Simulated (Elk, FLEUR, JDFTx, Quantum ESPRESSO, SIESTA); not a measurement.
# CdTe: 5 runs at one level of theory

```xyz
2
Lattice="0.0000 3.2050 3.2050 3.2050 0.0000 3.2050 3.2050 3.2050 0.0000" Properties=species:S:1:pos:R:3 pbc="T T T"
Te    4.8075    4.8075    4.8075
Cd    0.0000    0.0000    0.0000
```

Alike in all runs: task equation of state; functional LDA; k mesh 7 × 7 × 7; occupations fermi-dirac, width 0.05 eV; no spin polarisation; no spin-orbit coupling. LDA stands for any of its common fits.

```
                                                                                   program and potentials  plane-wave cutoff (eV)         notes  equilibrium volume (Å³/atom)  bulk modulus (GPa)
                                              JDFTx, PseudoDojo-SR-LDA-0.4.1-standard with smoothed tails                    1388             -                         32.97                46.2
                                                                               FLEUR, all-electron, FLAPW                       -             -                         32.89                46.5
SIESTA, files PseudoDojo sr-lda-0.4.1-standard, DZP (energy shift 0.003 Ry; two zetas on semicore shells)                       -  atomic basis                         32.77                50.2
                                                                    Elk, all-electron APW+lo, large basis                       -             -                         32.92                46.2
                                                                           Quantum ESPRESSO, GBRV 1.5 LDA                     612             -                         33.16                46.5
```

The equilibrium volume spans 32.77 (SIESTA, files PseudoDojo sr-lda-0.4.1-standard, DZP (energy shift 0.003 Ry; two zetas on semicore shells)) to 33.16 Å³/atom (Quantum ESPRESSO, GBRV 1.5 LDA), with all-electron results at 32.89 to 32.92. The bulk modulus spans 46.2 (JDFTx, PseudoDojo-SR-LDA-0.4.1-standard with smoothed tails) to 50.2 GPa (SIESTA, files PseudoDojo sr-lda-0.4.1-standard, DZP (energy shift 0.003 Ry; two zetas on semicore shells)), with all-electron results at 46.2 to 46.5. The bulk modulus of SIESTA, files PseudoDojo sr-lda-0.4.1-standard, DZP (energy shift 0.003 Ry; two zetas on semicore shells) lies far from the others; the cause wasn't traced. Rows in atomic bases carry the error of their basis and grid, which can be large.

Differences between rows come from potentials, basis sets and numerical settings, since the functional is the same but for its coding. Runs on potential files found faulty are left out.

Wall time with 2 atoms in the input: LDA equation of state in Quantum ESPRESSO, 72 s on 2 MPI ranks of Arm Neoverse V2. The hosts were shared with other jobs, which can slow a run. The version of Quantum ESPRESSO was 7.5.
